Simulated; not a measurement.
The system is ZrSiS.

```xyz
6
Lattice="3.5440 0.0000 0.0000 0.0000 3.5440 0.0000 0.0000 0.0000 8.0550" Properties=species:S:1:pos:R:3 pbc="T T T"
Zr    1.7720    0.0000    5.8600
Zr    0.0000    1.7720    2.1950
S     1.7720    0.0000    3.0448
S     0.0000    1.7720    5.0102
Si    1.7720    1.7720    0.0000
Si    0.0000    0.0000    0.0000
```

| Quantity | Value |
| --- | --- |
| Program | unnamed code |
| Task | relaxation of cell and atoms |
| Functional | revPBE |
| Dispersion | D3(BJ) |
| Potentials or basis | built-in PAW |
| Cutoff | 420 eV (not typed: the program's choice for these potentials) |
| k mesh | 8 × 8 × 4 |
| Occupations | fermi-dirac, width 0.05 eV |
| Spin | no spin polarisation |

At the start: volume 16.86 Å³/atom.

Question: Where does the relaxation end?

Answer: It ends after 6 steps and the volume is 16.26 Å³/atom (-3.6 %); space group P4/nmm (No. 129, to 0.05 Å).

Step by step:
```csv
step,energy change (eV),largest force (eV/Å),volume (Å³)
1,0.0000,0.3550,101.17
2,-0.0666,0.0954,97.71
3,-0.0677,0.0276,97.49
4,-0.0678,0.0229,97.59
5,-0.0678,0.0005,97.54
6,-0.0673,0.0006,97.54
```

Final structure:
```cif
data_structure
_symmetry_space_group_name_H-M 'P 1'
_symmetry_Int_Tables_number 1
_cell_length_a 3.4941
_cell_length_b 3.4941
_cell_length_c 7.9896
_cell_angle_alpha 90.000
_cell_angle_beta 90.000
_cell_angle_gamma 90.000
_cell_volume 97.54
loop_
_atom_site_label
_atom_site_type_symbol
_atom_site_fract_x
_atom_site_fract_y
_atom_site_fract_z
_atom_site_occupancy
Zr1 Zr 0.50000 0.00000 0.72968 1
Zr2 Zr 0.00000 0.50000 0.27032 1
S1 S 0.50000 0.00000 0.37971 1
S2 S 0.00000 0.50000 0.62029 1
Si1 Si 0.50000 0.50000 0.00000 1
Si2 Si 0.00000 0.00000 0.00000 1
```

Caveat: the plane-wave basis is chosen anew once the cell has moved, so the energies of steps on either side of that aren't comparable; the PAW data sets come from PBE, with cores solved anew for the run's functional, which leaves a small shift of forces and pressure.

Run time: the revPBE+D3(BJ) cell relaxation behind this (6 atoms in its input) took 20 s (wall time) on 2 threads of Intel Xeon Platinum 8488C (Sapphire Rapids), with a peak memory of 0.49 GiB. Command: `dft run input.yaml --threads 2 --pin off --max-ram 5632MiB --backend cpu --events-out ev --progress --plain --runs-dir out`. The host was shared, so the time is rough. The program was a development build.
